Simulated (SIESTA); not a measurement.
# NbAgO3 in SIESTA: the effect of functional

The system is NbAgO3.

```
Ag Nb O
1.0
     4.02399    0.00000    0.00000
     0.00000    4.02399    0.00000
     0.00000    0.00000    4.02399
Ag Nb O
1 1 3
Direct
  0.50000 0.50000 0.50000
  0.00000 0.00000 0.00000
  0.00000 0.00000 0.50000
  0.00000 0.50000 0.00000
  0.50000 0.00000 0.00000
```

The cell comes from a database or a generator and needn't be the stable form of this composition.

Alike in all runs:

```yaml
Program: SIESTA 5.4.2
Task: band structure
Basis: DZP (energy shift 0.003 Ry; two zetas on semicore shells)
Grid_cutoff: 800 Ry
Energy_shift: 0.003 Ry
k_mesh: 7 × 7 × 7
Occupations: fermi-dirac, width 0.05 eV
Spin: no spin polarisation
```

```tsv
functional	potentials or basis	gap on the mesh (eV)	pressure (GPa)
AM05	PseudoDojo 0.4 standard (PBEsol files)	1.20	-5.5
BLYP	PseudoDojo 0.4 standard (PBE files)	1.29	5.4
vdW-DF-cx	PseudoDojo 0.4 standard (PBE files)	1.22	-5.0
PBEsol	PseudoDojo 0.4 standard (PBEsol files)	?	?
LDA	PseudoDojo 0.4 standard (LDA files)	1.19	-11.0
```

Task: What does the run with functional PBEsol give?

Result: gap on the mesh 1.20 eV; pressure -6.2 GPa.

Caveats: short orbitals over semicore shells can move pressures by several GPa; the basis of atomic orbitals isn't converged, which shifts pressures, moduli and gaps; the potentials were made for another functional, which shifts forces and pressure (some runs).

A k mesh can miss the band edges.

Wall-clock times with 5 atoms in the input: AM05 band structure, 4.9 min; LDA band structure, 5.1 min; PBEsol band structure, 5.2 min; BLYP band structure, 5.3 min; vdW-DF-cx band structure, 7.7 min. They ran on one thread of Intel Xeon at 2.5 GHz (Skylake/Cascade Lake). Launch command of the longest: `siesta < NbAgO3.fdf > NbAgO3.out 2>&1`. The times give a sense of scale, and aren't a controlled comparison. The hosts were shared, so the times are rough.
